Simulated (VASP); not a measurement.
# HfS2 (P-3m1) in VASP: further runs

The runs below take HfS2 through band structure, with AM05, PBE.

Everything below comes from runs of VASP 6.6.1. Logs are shortened: lines on timing, memory, paths and dates and some standing lists are left out, and cuts for length are marked.

**What was measured.**

“Stress-Tuned Optical Transitions in Layered 1T-MX2 (M=Hf, Zr, Sn; X=S, Se) Crystals”, 2022, pmc:9565717 quotes, for a bulk crystal of HfS2: band gap 1.96 eV (indirect).

From “Stress-Tuned Optical Transitions in Layered 1T-MX2 (M= Hf, Zr, Sn; X= S, Se) Crystals”, 2022, arxiv:2210.12074, for a bulk crystal of HfS2: band gap 1.96 eV (indirect).

The runs below are set against these values where they give the same quantity.

### 1 The structure

The structure is trigonal, space group P-3m1 (No. 164). Conventional cell: a = 3.640 Å, b = 3.640 Å, c = 6.056 Å, α = 90.00°, β = 90.00°, γ = 120.00°. Hf (site symmetry -3m) is surrounded by 6 S at 2.54 Å. S (site symmetry 3m) is surrounded by 3 Hf at 2.54 Å.

The cell is a database's computed one.

### 2 Band structure, AM05

File INCAR:

```
SYSTEM = HfS2
ALGO = Fast
EDIFF = 1E-7
ENCUT = 520
GGA = AM
ISIF = 2
ISMEAR = -1
LASPH = .True.
LCHARG = .False.
LMAXMIX = 4
LREAL = .False.
LWAVE = .False.
NBANDS = 18
NELM = 80
PREC = Accurate
SIGMA = 0.05
```

File KPOINTS:

```
k-points
0
Gamma
  8 8 5
  0 0 0
```

File POSCAR:

```
HfS2
1.0
    3.6396641800      0.0000000000      0.0000000000
   -1.8198320900      3.1520416411      0.0000000000
    0.0000000000      0.0000000000      6.0555624700
Hf S
1 2
Direct
    0.0000000000      0.0000000000      0.0000000000
    0.3333333333      0.6666666667      0.2360479500
    0.6666666667      0.3333333333      0.7639520500
```

File KPOINTS_OPT:

```
path GMKGALHA,LM,KH
10
line-mode
reciprocal
 0.0000000000  0.0000000000  0.0000000000  G
 0.5000000000  0.0000000000  0.0000000000  M

 0.5000000000  0.0000000000  0.0000000000  M
 0.3333333333  0.3333333333  0.0000000000  K

 0.3333333333  0.3333333333  0.0000000000  K
 0.0000000000  0.0000000000  0.0000000000  G

 0.0000000000  0.0000000000  0.0000000000  G
 0.0000000000  0.0000000000  0.5000000000  A

 0.0000000000  0.0000000000  0.5000000000  A
 0.5000000000  0.0000000000  0.5000000000  L

 0.5000000000  0.0000000000  0.5000000000  L
 0.3333333333  0.3333333333  0.5000000000  H

 0.3333333333  0.3333333333  0.5000000000  H
 0.0000000000  0.0000000000  0.5000000000  A

 0.5000000000  0.0000000000  0.5000000000  L
 0.5000000000  0.0000000000  0.0000000000  M

 0.3333333333  0.3333333333  0.0000000000  K
 0.3333333333  0.3333333333  0.5000000000  H
```

Potentials or basis: VASP PAW PBE potentials, release 64 (Hf_pv, S).

Run with:

```bash
cat potpaw_PBE.64/Hf_pv/POTCAR potpaw_PBE.64/S/POTCAR > POTCAR
mpirun -np 1 vasp_std > vasp.out
```

OUTCAR:

```text
SYSTEM = HfS2
   EDIFF = 1E-7
   ENCUT = 520
   GGA = AM
   ISIF = 2
   ISMEAR = -1
   LASPH = .True.
   LREAL = .False.
   NELM = 80
   PREC = Accurate

 ion  position               nearest neighbor table
   1  0.000  0.000  0.000-   2 2.54   3 2.54   2 2.54   3 2.54   3 2.54   2 2.54
   2  0.333  0.667  0.236-   1 2.54   1 2.54   1 2.54
   3  0.667  0.333  0.764-   1 2.54   1 2.54   1 2.54

  LATTYP: Found a hexagonal cell.
 ALAT       =     3.6396641800
 C/A-ratio  =     1.6637695596

  Lattice vectors:

 A1 = (   3.6396641800,   0.0000000000,   0.0000000000)
 A2 = (  -1.8198320900,   3.1520416411,   0.0000000000)
 A3 = (   0.0000000000,   0.0000000000,   6.0555624700)

Analysis of symmetry for initial positions (statically):
=====================================================================
 Subroutine PRICEL returns:
 Original cell was already a primitive cell.

 Routine SETGRP: Setting up the symmetry group for a
 hexagonal supercell.

 Subroutine GETGRP returns: Found 12 space group operations
 (whereof 12 operations were pure point group operations)
 out of a pool of 24 trial point group operations.

The static configuration has the point symmetry D_3d.

Analysis of symmetry for dynamics (positions and initial velocities):
=====================================================================
 Subroutine PRICEL returns:
 Original cell was already a primitive cell.

 Routine SETGRP: Setting up the symmetry group for a
 hexagonal supercell.

 Subroutine GETGRP returns: Found 12 space group operations
 (whereof 12 operations were pure point group operations)
 out of a pool of 24 trial point group operations.

The dynamic configuration has the point symmetry D_3d.

 Subroutine INISYM returns: Found 12 space group operations
 (whereof 12 operations are pure point group operations),
 and found     1 'primitive' translations

----------------------------------------------------------------------------------------

                                     Primitive cell

  volume of cell :      69.4717

  direct lattice vectors                    reciprocal lattice vectors
     3.639664180  0.000000000  0.000000000     0.274750623  0.158627346  0.000000000
    -1.819832090  3.152041641  0.000000000     0.000000000  0.317254692  0.000000000
     0.000000000  0.000000000  6.055562470     0.000000000  0.000000000  0.165137426

  length of vectors
     3.639664180  3.639664180  6.055562470     0.317254692  0.317254692  0.165137426

  position of ions in fractional coordinates (direct lattice)
     0.000000000  0.000000000  0.000000000
     0.333333333  0.666666667  0.236047950
     0.666666667  0.333333333  0.763952050

  ion indices of the primitive-cell ions
   primitive index   ion index
                 1           1
                 2           2
                 3           3

----------------------------------------------------------------------------------------

 KPOINTS: k-points

Automatic generation of k-mesh.
 Grid dimensions read from file:
 generate k-points for:    8    8    5

 Generating k-lattice:

  Cartesian coordinates                     Fractional coordinates (reciprocal lattice)
     0.034343828  0.019828418  0.000000000     0.125000000  0.000000000  0.000000000
     0.000000000  0.039656836  0.000000000     0.000000000  0.125000000  0.000000000
     0.000000000  0.000000000  0.033027485     0.000000000  0.000000000  0.200000000

  Length of vectors
     0.039656836  0.039656836  0.033027485

  Shift w.r.t. Gamma in fractional coordinates (k-lattice)
     0.000000000  0.000000000  0.000000000

 Subroutine IBZKPT returns following result:
 ===========================================

 Found     40 irreducible k-points:

 Following reciprocal coordinates:
            Coordinates               Weight
  0.000000  0.000000  0.000000      1.000000
  0.125000 -0.000000  0.000000      6.000000
  0.250000 -0.000000  0.000000      6.000000
  0.375000 -0.000000  0.000000      6.000000
  0.500000 -0.000000  0.000000      3.000000
  0.125000  0.125000  0.000000      6.000000
[... 16 lines left out ...]
 -0.125000  0.500000  0.200000     12.000000
  0.250000  0.250000  0.200000     12.000000
 [... further k-points ...]
   k-points           NKPTS =     40   k-points in BZ     NKDIM =     40   number of bands    NBANDS=     18
   number of dos      NEDOS =    301   number of ions     NIONS =      3
   total plane-waves  NPLWV =  37632
   dimension x,y,z NGX =    28 NGY =   28 NGZ =   48
   dimension x,y,z NGXF=    56 NGYF=   56 NGZF=   96
   ions per type =               1   2
   NGX,Y,Z   is equivalent  to a cutoff of  12.79, 12.79, 13.18 a.u.
   NGXF,Y,Z  is equivalent  to a cutoff of  25.58, 25.58, 26.36 a.u.
 SYSTEM =  HfS2
   PREC   = accura    normal or accurate (medium, high low for compatibility)
   ISTART =      0    job   : 0-new  1-cont  2-samecut
   ICHARG =      2    charge: 1-file 2-atom 10-const
   ISPIN  =      1    spin polarized calculation?
   LNONCOLLINEAR =      F non collinear calculations
   LSORBIT =      F    spin-orbit coupling
   LASPH  =      T    aspherical Exc in radial PAW
   ENCUT  =  520.0 eV  38.22 Ry    6.18 a.u.   6.77  6.77 11.26*2*pi/ulx,y,z
   NELM   =     80;   NELMIN=  2; NELMDL= -5     # of ELM steps
   EDIFF  = 0.1E-06   stopping-criterion for ELM
   LREAL  =      F    real-space projection
   EDIFFG = 0.1E-05   stopping-criterion for IOM
   NSW    =      0    number of steps for IOM
   IBRION =     -1    ionic relax: 0-MD 1-quasi-New 2-CG
   NFREE  =      0    steps in history (QN), initial steepest desc. (CG)
   ISIF   =      2    stress and relaxation
   ISYM   =      2    0-nonsym 1-usesym 2-fastsym
   POTIM  = 0.5000    time-step for ionic-motion
   TEBEG  =    0.0;   TEEND  =   0.0 temperature during run
   PSTRESS=    0.0 pullay stress
   NELECT =      22.0000    total number of electrons
   NUPDOWN=      -1.0000    fix difference up-down
   EMIN   =  10.00;   EMAX   =-10.00  energy-range for DOS
   EFERMI =   0.00;   METHOD = LEGACY
   ISMEAR =    -1;   SIGMA  =   0.05  broadening in eV -4-tet -1-fermi 0-gaus
   EFERMI_NEDOS =   21; number of points for ismear=-14 and -15
   IALGO  =     68    algorithm
   IMIX   =      4    mixing-type and parameters
     AMIX     =   0.40;   BMIX     =  1.00
     AMIX_MAG =   1.60;   BMIX_MAG =  1.00
  volume/ion in A,a.u.               =      23.16       156.27
  Fermi-wavevector in a.u.,A,eV,Ry     =   1.115869  2.108686 16.941474  1.245163
  Thomas-Fermi vector in A             =   2.252478
   LORBIT       =      0    0 simple, 1 ext, 2 COOP (PROOUT), +10 PAW based schemes
   GGA     = AM    functional components
   LHFCALC =     F    Hartree Fock is set to
   AEXX    =    0.0000 exact exchange contribution
   IVDW    =     0    specifies the selected vdW correction
   LEPSILON=     F    determine dielectric tensor
   LRPA    =     F    only Hartree local field effects (RPA)
 non-spin polarized calculation
 RMM-DIIS sequential band-by-band and
  energy-cutoff  :      520.00
  volume of cell :       69.47
 maximum number of plane-waves:      1894
 NGX is ok and might be reduce to    28
   NGX = 13   NGY = 13   NGZ = 23

 number of electron      21.9999999 magnetization

 Free energy of the ion-electron system (eV)
  ---------------------------------------------------
  ext. energy  EPLUGINS =         0.00000000
  ---------------------------------------------------
  free energy    TOTEN  =       -23.32401994 eV

  energy without entropy =      -23.32401918  energy(sigma->0) =      -23.32401956

 E-fermi :   3.4131     XC(G=0):  -9.4641

 val. band max:        2.8375767706   @ k =   0.1250  -0.0000   0.0000
 cond. band min:       3.9890447487   @ k =   0.5000  -0.0000   0.4000
 fundamental gap:      1.1514679781
 Fermi energy:         3.4130559507

 k-point     1 :       0.0000    0.0000    0.0000
  band No.  band energies     occupation
      1     -27.8479      2.00000
      2     -27.7285      2.00000
      3     -27.7285      2.00000
      4     -10.1156      2.00000
      5      -8.4417      2.00000
      6      -1.7358      2.00000
[... 10 lines left out ...]
     17       8.4153      0.00000
     18       8.6678      0.00000

 k-point     2 :       0.1250   -0.0000    0.0000
  band No.  band energies     occupation
      1     -27.8425      2.00000
      2     -27.7568      2.00000
      3     -27.7348      2.00000
      4      -9.9350      2.00000
      5      -8.4694      2.00000
      6      -1.5211      2.00000
[... 10 lines left out ...]
     17       9.0684      0.00000
     18       9.8741      0.00000

 k-point     3 :       0.2500   -0.0000    0.0000
  band No.  band energies     occupation
      1     -27.8310      2.00000
      2     -27.8229      2.00000
      3     -27.7502      2.00000
      4      -9.4687      2.00000
      5      -8.5305      2.00000
      6      -1.0293      2.00000
[... 10 lines left out ...]
     17      10.3382      0.00000
     18      10.7893      0.00000

 k-point     4 :       0.3750   -0.0000    0.0000
  band No.  band energies     occupation
      1     -27.8912      2.00000
      2     -27.8160      2.00000
      3     -27.7654      2.00000
      4      -8.9872      2.00000
      5      -8.5313      2.00000
      6      -1.5060      2.00000
[... 375 lines left out ...]
      4      -8.7867      2.00000
      5      -8.5065      2.00000
      6      -1.6868      2.00000
[... 10 lines left out ...]
     17      10.2400      0.00000
     18      10.7418      0.00000

 k-point    23 :      -0.1250    0.5000    0.2000
  band No.  band energies     occupation
      1     -27.9032      2.00000
      2     -27.8108      2.00000
      3     -27.7872      2.00000
      4      -8.8402      2.00000
      5      -8.4424      2.00000
      6      -1.7381      2.00000
[... 10 lines left out ...]
     17      10.2521      0.00000
     18      10.4228      0.00000

 k-point    24 :       0.2500    0.2500    0.2000
  band No.  band energies     occupation
      1     -27.8819      2.00000
      2     -27.8132      2.00000
      3     -27.8065      2.00000
      4      -8.6980      2.00000
      5      -8.6001      2.00000
      6      -1.2234      2.00000
[... 10 lines left out ...]
     17      10.6450      0.00000
     18      11.0889      0.00000

 [... further k-points ...]

------------------------ aborting loop because EDIFF is reached ----------------------------------------

  FORCE on cell =-STRESS in cart. coord.  units (eV):
  Direction    XX          YY          ZZ          XY          YZ          ZX
  --------------------------------------------------------------------------------------
  -------------------------------------------------------------------------------------
  Total       -1.0260493     -1.0260493     -0.0995517      0.0000000      0.0000000      0.0000000
  in kB      -23.6630684    -23.6630684     -2.2958920      0.0000000      0.0000000      0.0000000
  external PRESSURE =     -16.5406763 kB  Pullay stress =       0.0000000 kB

 VOLUME and BASIS-vectors are now :
 -----------------------------------------------------------------------------
  energy-cutoff  :      520.00
  volume of cell :       69.47
      direct lattice vectors                 reciprocal lattice vectors
     3.639664180  0.000000000  0.000000000     0.274750623  0.158627346  0.000000000
    -1.819832090  3.152041641  0.000000000     0.000000000  0.317254692  0.000000000
     0.000000000  0.000000000  6.055562470     0.000000000  0.000000000  0.165137426

 POSITION                                       TOTAL-FORCE (eV/Angst)
 -----------------------------------------------------------------------------------
      0.00000      0.00000      0.00000        -0.000000      0.000000     -0.000000
     -0.00000      2.10136      1.42940        -0.000000      0.000000     -0.143085
      1.81983      1.05068      4.62616         0.000000     -0.000000      0.143085
 -----------------------------------------------------------------------------------
    total drift:                                0.000000     -0.000000     -0.000000

  FREE ENERGIE OF THE ION-ELECTRON SYSTEM (eV)
  ---------------------------------------------------
  free  energy   TOTEN  =       -23.3240199431 eV

  energy  without entropy=      -23.3240191769  energy(sigma->0) =      -23.32401956
```

Wall time 75 s (1 thread of AMD EPYC 9R45 (Zen 5), shared host); peak memory 0.21 GiB.

What came out:

* Free energy: -23.3240 eV
* Pressure: -1.7 GPa
* Largest force: 0.143 eV/Å
* Band gap on the k mesh: 1.15 eV, indirect (least direct gap 1.87 eV)
* Band gap along the path: 1.13 eV, indirect (least direct gap 1.93 eV)

Forces on the atoms (eV/Å):
```
Hf   0.000  0.000  0.000
S    0.000  0.000 -0.143
S    0.000  0.000  0.143
```

Levels at the corners of the path, in eV from the valence-band top:
| point | band 9 | band 10 | band 11 | band 12 | band 13 | band 14 |
| --- | --- | --- | --- | --- | --- | --- |
| Γ | -0.06 | -0.03 | -0.03 | 1.97 | 1.97 | 2.65 |
| M | -2.40 | -1.75 | -1.23 | 1.27 | 4.02 | 4.02 |
| M | -2.40 | -1.75 | -1.23 | 1.27 | 4.02 | 4.02 |
| K | -2.04 | -2.04 | -1.62 | 2.57 | 3.71 | 3.71 |
| K | -2.04 | -2.04 | -1.62 | 2.57 | 3.71 | 3.71 |
| Γ | -0.06 | -0.03 | -0.03 | 1.97 | 1.97 | 2.65 |
| Γ | -0.06 | -0.03 | -0.03 | 1.97 | 1.97 | 2.65 |
| A | -1.59 | -0.12 | -0.12 | 1.94 | 1.94 | 2.90 |
| A | -1.59 | -0.12 | -0.12 | 1.94 | 1.94 | 2.90 |
| L | -2.29 | -1.06 | -0.91 | 1.13 | 4.01 | 4.06 |
| L | -2.29 | -1.06 | -0.91 | 1.13 | 4.01 | 4.06 |
| H | -2.02 | -1.77 | -1.77 | 2.73 | 3.41 | 3.41 |
| H | -2.02 | -1.77 | -1.77 | 2.73 | 3.41 | 3.41 |
| A | -1.59 | -0.12 | -0.12 | 1.94 | 1.94 | 2.90 |
| L | -2.29 | -1.06 | -0.91 | 1.13 | 4.01 | 4.06 |
| M | -2.40 | -1.75 | -1.23 | 1.27 | 4.02 | 4.02 |
| K | -2.04 | -2.04 | -1.62 | 2.57 | 3.71 | 3.71 |
| H | -2.02 | -1.77 | -1.77 | 2.73 | 3.41 | 3.41 |

Caveat: the PAW data sets were made with another functional, which shifts forces and pressure a little; spin-orbit coupling is left out, which moves the levels of the heavy elements; this functional lacks dispersion, which binds the layers, so the pressure and a relaxed spacing across them are unreliable.

### 3 Band structure, PBE

File INCAR:

```
ALGO = Fast
EDIFF = 1E-7
ENCUT = 900
GGA = PE
ISIF = 2
ISMEAR = -1
LASPH = T
LCHARG = F
LMAXMIX = 4
LREAL = F
LWAVE = F
NBANDS = 18
NELM = 80
PREC = Accurate
SIGMA = 0.05
```

File KPOINTS:

```
k-points
0
Gamma
  8 8 5
```

POSCAR is that of step 2.

KPOINTS_OPT, as its differences from that of step 2:

```diff
@@ -1,3 +1,3 @@
 path GMKGALHA,LM,KH
-10
+20
 line-mode
```

Potentials or basis: VASP PAW PBE potentials, release 64 (Hf_pv, S_h).

Run with:

```bash
cat potpaw_PBE.64/Hf_pv/POTCAR potpaw_PBE.64/S_h/POTCAR > POTCAR
mpirun -np 1 vasp_std > vasp.out
```

Wall time 3.4 min (1 thread of Intel Xeon Platinum 8488C (Sapphire Rapids), shared host); peak memory 0.36 GiB.

It converged, with:

| Property | Result |
| --- | --- |
| Free energy | -22.9013 eV |
| Pressure | 1.4 GPa |
| Largest force | 0.153 eV/Å |
| Band gap on the k mesh | 1.22 eV, indirect (least direct gap 1.93 eV) |
| Band gap along the path | 1.19 eV, indirect (least direct gap 1.99 eV) |

Forces on the atoms (eV/Å):
```
Hf   0.000  0.000  0.000
S    0.000  0.000  0.153
S    0.000  0.000 -0.153
```

Stress tensor (GPa, compression positive):
```
1.06 0.00 0.00
0.00 1.06 0.00
0.00 0.00 1.99
```

Levels at the corners of the path, in eV from the valence-band top:
```csv
point,band 7,band 8,band 9,band 10,band 11,band 12,band 13,band 14,band 15,band 16
Γ,-2.74,-2.74,-0.07,-0.04,-0.04,2.03,2.03,2.71,5.54,5.59
M,-2.83,-2.43,-2.38,-1.74,-1.23,1.34,4.07,4.08,6.38,6.47
M,-2.83,-2.43,-2.38,-1.74,-1.23,1.34,4.07,4.08,6.38,6.47
K,-3.43,-3.43,-2.02,-2.02,-1.61,2.63,3.75,3.75,5.74,5.74
K,-3.43,-3.43,-2.02,-2.02,-1.61,2.63,3.75,3.75,5.74,5.74
Γ,-2.74,-2.74,-0.07,-0.04,-0.04,2.03,2.03,2.71,5.54,5.59
Γ,-2.74,-2.74,-0.07,-0.04,-0.04,2.03,2.03,2.71,5.54,5.59
A,-2.71,-2.71,-1.59,-0.13,-0.13,2.00,2.00,2.96,5.90,5.90
A,-2.71,-2.71,-1.59,-0.13,-0.13,2.00,2.00,2.96,5.90,5.90
L,-3.29,-2.53,-2.26,-1.05,-0.90,1.19,4.06,4.12,5.87,6.05
L,-3.29,-2.53,-2.26,-1.05,-0.90,1.19,4.06,4.12,5.87,6.05
H,-3.58,-3.58,-2.01,-1.75,-1.75,2.79,3.46,3.46,6.24,6.24
H,-3.58,-3.58,-2.01,-1.75,-1.75,2.79,3.46,3.46,6.24,6.24
A,-2.71,-2.71,-1.59,-0.13,-0.13,2.00,2.00,2.96,5.90,5.90
L,-3.29,-2.53,-2.26,-1.05,-0.90,1.19,4.06,4.12,5.87,6.05
M,-2.83,-2.43,-2.38,-1.74,-1.23,1.34,4.07,4.08,6.38,6.47
K,-3.43,-3.43,-2.02,-2.02,-1.61,2.63,3.75,3.75,5.74,5.74
H,-3.58,-3.58,-2.01,-1.75,-1.75,2.79,3.46,3.46,6.24,6.24
```

Caveat: spin-orbit coupling is left out, which moves the levels of the heavy elements; this functional lacks dispersion, which binds the layers, so the pressure and a relaxed spacing across them are unreliable.

(Continued in part 2 of 2.)
